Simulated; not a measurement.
A 3-atom cell of Li2O started from a crystallographic database at its r2SCAN geometry: many-body runs on a coarse mesh, with settings drawn wide and some wrong on purpose. No gap below is converged. No spin polarisation and no zero-point or thermal motion.

The first input:
```yaml
crystal:
  lattice:
    - [0.0, 2.2863690203, 2.2863690203]
    - [2.2863690203, 0.0, 2.2863690203]
    - [2.2863690203, 2.2863690203, 0.0]
  atoms:
    - { symbol: Li, position: [0.25, 0.25, 0.25] }
    - { symbol: Li, position: [0.75, 0.75, 0.75] }
    - { symbol: O, position: [0.0, 0.0, 0.0] }
kpoints:
  mp_grid: { grid: [4, 4, 4] }
hamiltonian:
  xc: pbe
scf:
  occupations: { method: fixed }
gw:
  n_empty_bands: 30
  ecut_chi: 40
  qp_bands: [v1, c1]
  qp_kpoints: band_edges
  screening: { model: contour_deformation }
```

Q: How does it end?

A: It runs. The PBE gap over the mesh, 5.05 eV, becomes 6.99 eV, with 36 bands summed and 15 plane waves in the screening.
```
--- G₀W₀: contour deformation, 5 samples at zero and on the imaginary axis and 1 off it, 64 q-points, 30 empty bands' worth ---
    ik  band        ε_KS         Σx   Σc(E_QP)       V_xc       Z   E_QP_lin       E_QP  E_QP is
     0     6      3.1493   -25.7141     4.4846   -20.0470  0.7864     1.9488     1.9668  root
     0     7      8.6402    -6.8108    -3.7694   -11.3940  0.8388     9.4600     9.4540  root
     1     6      2.9034   -25.3852     4.5025   -19.6596  0.7848     1.6603     1.6803  root
     1     7     10.0547    -7.6059    -3.7785   -12.4900  0.8277    11.1732    11.1603  root
     2     6      2.6859   -25.1579     4.5364   -19.3604  0.7831     1.4028     1.4248  root
     2     7     12.5670    -8.0797    -4.1090   -13.6328  0.7972    14.0467    14.0111  root
     3     6      2.3804   -24.5376     4.4942   -18.7247  0.7818     1.0368     1.0618  root
     3     7      9.4142    -6.4304    -3.6749   -11.1111  0.8346    10.4297    10.4200  root
     5     6      2.6557   -25.0485     4.5189   -19.2654  0.7831     1.3695     1.3915  root
     5     7     11.1846    -7.5210    -3.7827   -12.5796  0.8175    12.4807    12.4605  root
     6     6      1.7143   -23.7566     4.5505   -17.7883  0.7763     0.2649     0.2964  root
     6     7      8.1973    -3.9681    -3.5919    -8.3188  0.8482     8.9607     8.9560  root
```
The points are ik 0 = (0, 0, 0) (Γ), ik 1 = (0, 0, 1/4), ik 2 = (0, 0, -1/2), ik 3 = (0, 1/4, 1/4), ik 5 = (0, 1/4, -1/4), ik 6 = (0, -1/2, -1/2); band 6 is the last filled one.

Q: And with these blocks in place of the first input's?
```yaml
gw:
  n_empty_bands: 60
  ecut_chi: 80
  qp_bands: [v1, c1]
  qp_kpoints: band_edges
  screening: { model: godby_needs }
  plasmon_pole_fit_frequency: 5
```

A: It runs. The PBE gap over the mesh, 5.05 eV, becomes 7.05 eV, with 66 bands summed and 51 plane waves in the screening.
```
--- G₀W₀: ω_p = 5.0000 eV, 64 q-points, 60 empty bands' worth ---
    ik  band        ε_KS         Σx   Σc(E_QP)       V_xc       Z   E_QP_lin       E_QP  E_QP is
     0     6      3.1493   -25.7141     4.5334   -20.0470  0.7653     2.0014     2.0156  root
     0     7      8.6402    -6.8108    -3.6506   -11.3940  0.8209     9.5799     9.5728  root
     1     6      2.9034   -25.3852     4.5511   -19.6596  0.7644     1.7131     1.7289  root
     1     7     10.0547    -7.6059    -3.7160   -12.4900  0.8132    11.2401    11.2228  root
     2     6      2.6859   -25.1579     4.5853   -19.3604  0.7631     1.4563     1.4737  root
     2     7     12.5670    -8.0797    -4.0975   -13.6328  0.7810    14.0480    14.0226  root
     3     6      2.3804   -24.5376     4.5496   -18.7247  0.7630     1.0969     1.1171  root
     3     7      9.4142    -6.4304    -3.6001   -11.1111  0.8171    10.5047    10.4948  root
     5     6      2.6557   -25.0485     4.5677   -19.2654  0.7634     1.4226     1.4403  root
     5     7     11.1846    -7.5210    -3.7502   -12.5796  0.8001    12.5072    12.4930  root
     6     6      1.7143   -23.7566     4.6086   -17.7883  0.7589     0.3303     0.3546  root
     6     7      8.1973    -3.9681    -3.4836    -8.3188  0.8324     9.0701     9.0643  root
```
The points are ik 0 = (0, 0, 0) (Γ), ik 1 = (0, 0, 1/4), ik 2 = (0, 0, -1/2), ik 3 = (0, 1/4, 1/4), ik 5 = (0, 1/4, -1/4), ik 6 = (0, -1/2, -1/2); band 6 is the last filled one.

Q: And with these blocks in place of the first input's?
```yaml
gw:
  n_empty_bands: 40
  ecut_chi: 60
  qp_bands: [v1, c1]
  qp_kpoints: band_edges
  screening: { model: contour_deformation }
  q_mesh: [2, 2, 2]
```

A: It runs. The PBE gap over the mesh, 5.05 eV, becomes 7.25 eV, with 46 bands summed and 27 plane waves in the screening.
```
--- G₀W₀: contour deformation, 5 samples at zero and on the imaginary axis and 1 off it, 8 q-points, 40 empty bands' worth ---
    ik  band        ε_KS         Σx   Σc(E_QP)       V_xc       Z   E_QP_lin       E_QP  E_QP is
     0     6      3.1493   -26.3878     4.9905   -20.0470  0.7732     1.7728     1.7989  root
     0     7      8.6402    -6.2555    -4.1832   -11.3940  0.8258     9.6057     9.5955  root
     1     6      2.9034   -25.8344     4.8558   -19.6596  0.7736     1.5594     1.5844  root
     1     7     10.0547    -7.3146    -4.0214   -12.4900  0.8194    11.2239    11.2087  root
     2     6      2.6859   -25.7405     4.9527   -19.3604  0.7718     1.2280     1.2586  root
     2     7     12.5670    -8.1052    -4.1534   -13.6328  0.7903    13.9716    13.9412  root
     3     6      2.3804   -24.8626     4.7456   -18.7247  0.7734     0.9593     0.9881  root
     3     7      9.4142    -6.1022    -3.9734   -11.1111  0.8244    10.4614    10.4497  root
     5     6      2.6557   -25.3907     4.7782   -19.2654  0.7737     1.2823     1.3086  root
     5     7     11.1846    -7.4593    -3.8842   -12.5796  0.8129    12.4390    12.4206  root
     6     6      1.7143   -24.1697     4.8293   -17.7883  0.7687     0.1226     0.1621  root
     6     7      8.1973    -3.3778    -4.0876    -8.3188  0.8331     9.0583     9.0506  root
```
The points are ik 0 = (0, 0, 0) (Γ), ik 1 = (0, 0, 1/4), ik 2 = (0, 0, -1/2), ik 3 = (0, 1/4, 1/4), ik 5 = (0, 1/4, -1/4), ik 6 = (0, -1/2, -1/2); band 6 is the last filled one.

Q: And with these blocks in place of the first input's?
```yaml
gw:
  n_empty_bands: 30
  ecut_chi: 10
  qp_bands: [v1, c1]
  qp_kpoints: band_edges
  screening: { model: contour_deformation }
```

A: It runs. The PBE gap over the mesh, 5.05 eV, becomes 8.31 eV, with 36 bands summed and 1 plane wave in the screening. The screening cutoff is far too low.
```
--- G₀W₀: contour deformation, 5 samples at zero and on the imaginary axis and 1 off it, 64 q-points, 30 empty bands' worth ---
    ik  band        ε_KS         Σx   Σc(E_QP)       V_xc       Z   E_QP_lin       E_QP  E_QP is
     0     6      3.1493   -25.7141     3.5506   -20.0470  0.8424     0.9799     1.0328  root
     0     7      8.6402    -6.8108    -3.3702   -11.3940  0.8524     9.8666     9.8532  root
     1     6      2.9034   -25.3852     3.5992   -19.6596  0.8401     0.7216     0.7769  root
     1     7     10.0547    -7.6059    -3.5343   -12.4900  0.8463    11.4235    11.4045  root
     2     6      2.6859   -25.1579     3.6545   -19.3604  0.8379     0.4847     0.5428  root
     2     7     12.5670    -8.0797    -4.0358   -13.6328  0.8250    14.1206    14.0842  root
     3     6      2.3804   -24.5376     3.6893   -18.7247  0.8352     0.1972     0.2567  root
     3     7      9.4142    -6.4304    -3.4088   -11.1111  0.8514    10.7014    10.6861  root
     5     6      2.6557   -25.0485     3.6457   -19.2654  0.8378     0.4604     0.5183  root
     5     7     11.1846    -7.5210    -3.6641   -12.5796  0.8405    12.6022    12.5791  root
     6     6      1.7143   -23.7566     3.8363   -17.7883  0.8278    -0.4836    -0.4178  root
     6     7      8.1973    -3.9681    -3.2064    -8.3188  0.8600     9.3521     9.3415  root
```
The points are ik 0 = (0, 0, 0) (Γ), ik 1 = (0, 0, 1/4), ik 2 = (0, 0, -1/2), ik 3 = (0, 1/4, 1/4), ik 5 = (0, 1/4, -1/4), ik 6 = (0, -1/2, -1/2); band 6 is the last filled one.

Run times: 4 timed runs behind this (inputs of 3 atoms) needed 0.84 to 1.3 s of wall time each, on 4 threads of AMD EPYC 7R43 (Zen 3). Launch command: `dft run input.yaml --threads 4 --pin off --max-ram 3686MiB --backend cpu --events-out ev --progress --plain --runs-dir out`. The hosts were shared with other jobs. The program was a development build.
